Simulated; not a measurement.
Runs of the program on MnPd. It takes space group Pm-3m (No. 221, cubic). The conventional cell has a = 3.110 Å, b = 3.110 Å, c = 3.110 Å, α = 90.00°, β = 90.00°, γ = 90.00°. Around Pd (site symmetry m-3m) lie 8 Mn at 2.69 Å. Mn (site symmetry m-3m) is surrounded by 8 Pd at 2.69 Å. The cell comes from a database or a generator and needn't be the stable form of this composition.

```csv
task,level,spin,cell,k mesh,cutoff (eV),points for each segment of the path,gap on the mesh (eV),pressure (GPa),moment (μB)
band structure,RPBE,"collinear, ferromagnetic start",as given,9 × 9 × 9,420,14,none,5.8,(b)
relaxation of cell and atoms,BLYP,"collinear, ferromagnetic start",relaxed,9 × 9 × 9,420,-,none,0.0,(a)
band structure,r2SCAN,"collinear, ferromagnetic start",as given,9 × 9 × 9,500,14,none,0.6,4.64
band structure,PBEsol,"non-collinear, ferromagnetic start, SOC",as given,7 × 7 × 7,420,14,none,-5.2,4.52
```

Alike in all rows: potentials or basis built-in PAW; smearing fermi-dirac 0.05 eV.

Estimate the missing entries.

(a) 4.34; (b) 4.40.

Caveats: the PAW data sets come from PBE, with cores solved anew for the run's functional, which leaves a small shift of forces and pressure; the plane-wave basis is chosen anew once the cell has moved, so the energies of steps on either side of that aren't comparable (some runs); the magnetic or orbital state may not be the lowest (some runs); the thresholds are loose for stress (some runs).

A k mesh can miss the band edges, and rows without SOC leave out spin-orbit coupling on Pd.

A gap of «none» marks a metal or a gap under the smearing width.

Runs at the PBE level aren't shown here.

Wall times with 2 atoms in the input: RPBE band structure, 3.7 s; r2SCAN band structure, 7.2 s; BLYP cell relaxation, 9.4 s; PBEsol band structure with spin-orbit coupling, 29 s. They ran on 2 threads of Arm Neoverse V2. Launch command: `dft run input.yaml --threads 2 --pin off --max-ram 5632MiB --backend cpu --events-out ev --progress --plain --runs-dir out`. The times give a sense of scale, and aren't a controlled comparison. The hosts were shared, so the times are rough. The program was a development build.
